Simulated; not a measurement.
## Calculated quadrupolar parameters for Si3Mo5

The cell is a structure deposited in the COD, taken as it stands.

```
Si Mo
1.0
    -4.81000    4.81000    2.45000
     4.81000   -4.81000    2.45000
     4.81000    4.81000   -2.45000
Si Mo
6 10
Direct
  0.75000 0.75000 0.00000
  0.25000 0.25000 0.00000
  0.17000 0.67000 0.84000
  0.67000 0.83000 0.50000
  0.83000 0.33000 0.16000
  0.33000 0.17000 0.50000
  0.25000 0.75000 0.50000
  0.75000 0.25000 0.50000
  0.72300 0.57400 0.29700
  0.57400 0.27700 0.85100
  0.27700 0.42600 0.70300
  0.42600 0.72300 0.14900
  0.77700 0.07400 0.85100
  0.92600 0.77700 0.70300
  0.22300 0.92600 0.14900
  0.07400 0.22300 0.29700
```

Atoms are numbered from 1 in the order listed; like atoms form one site, named after its first atom.

All values are calculated (DFT, PBE, plane waves and PAW (field gradients read without the response of the frozen cores, which leaves them typically 4 to 6 % off), scalar-relativistic, 420 eV cutoff, Γ-centred 7×7×7 k-points, Fermi–Dirac smearing 0.05 eV), not measured.

V_zz is the principal component of the electric field gradient with the largest magnitude, η = (V_xx − V_yy)/V_zz and C_Q = eQV_zz/h. Directions are in the Cartesian axes of the cell vectors above, for the atom listed; none is given where the gradient is under 0.02 or η is above 0.95.

| site | first atom | first shell | V_zz (10²¹ V/m²) | η | direction of V_zz (x, y, z) |
| --- | --- | --- | --- | --- | --- |
| Si1 | 1 | 2 Si at 2.45 Å, 8 Mo at 2.57 Å | 3.35 | 0.00 | 0.00 0.00 1.00 |
| Si3 | 3 | 10 Mo at 2.51–2.81 Å | 4.18 | 0.22 | 0.00 0.00 1.00 |
| Mo7 | 7 | 10 Mo at 2.45–3.02 Å, 4 Si at 2.62 Å | 1.24 | 0.00 | 0.00 0.00 1.00 |
| Mo9 | 9 | 6 Si at 2.51–2.81 Å, 9 Mo at 2.76–3.20 Å | 4.14 | 0.82 | 0.00 0.00 1.00 |

An axis of threefold or higher order runs through Si1 and Mo7, so V_zz lies along it and η is zero.

The largest force is 0.4 eV/Å, so the atoms aren't at the calculated equilibrium and relaxing them would move these values. The run finds no gap above 0.1 eV (a metal, or nearly one), so the gradients can move by 10 % or more with the k-mesh. Without spin–orbit coupling (the program notes it for Mo) the gradients can shift by some per cent, and by up to a factor of two, as the program warns.

The run took 34 s of wall time (34 s of CPU time) and 0.92 GiB at its peak, on 1 thread of AMD EPYC 9R14 (Zen 4) (x86_64; 16 cores open to the job, memory cap 3.0 GiB, no GPU), a shared host with a load of 0.1 a core.
